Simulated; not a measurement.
Input and command of a calculation (plane waves; scalar-relativistic PAW potentials unless the input names others):

```yaml
crystal:
  lattice:
    - [3.083514435, 0.0, 0.0]
    - [-1.5417572175, 2.6704018336, 0.0]
    - [0.0, 0.0, 26.1051021681]
  atoms:
    - { symbol: Ti, position: [0.3333333334, 0.6666666667, 0.3256068467] }
    - { symbol: C, position: [0.0, 0.0, 0.3692338578] }
    - { symbol: Ti, position: [0.6666666666, 0.3333333333, 0.412860869] }
    - { symbol: Ti, position: [0.0002330291, 0.0004660583, 0.5101077288] }
    - { symbol: C, position: [0.6669136772, 0.3338273544, 0.553694555] }
    - { symbol: Ti, position: [0.3335921534, 0.6671843068, 0.5974748255] }
    - { symbol: H, position: [0.0002715423, 0.0005430846, 0.6346668942] }
basis:
  ecutwfc: 420
kpoints:
  mp_grid: { grid: [12, 12, 1] }
hamiltonian:
  xc: pbe
scf:
  occupations: { method: gaussian, width: 0.1 }
  max_iter: [1, 2]
output:
  forces: true
  eigenvalues: true
efield:
  axis: 3
  dipole_correction: true
  ramp_width: 0.04
```

```bash
dft run input.yaml --threads 1 --pin off --max-ram 2560MiB --backend cpu --events-out ev --progress --plain --runs-dir out
```

Task: What will the program do with this input?

Result: The program refuses it, because of a value of the wrong type (scf.max_iter: not typed → [1, 2]). Without that key it is accepted.

Abridged log:
```
Error: YAML parse error: error: line 22 column 13: expected string scalar
  --> <input>:22:13
   |
20 | scf:
21 |   occupations: { method: gaussian, width: 0.1 }
22 |   max_iter: [1, 2]
   |             ^ expected string scalar
23 | output:
24 |   forces: true
   |
```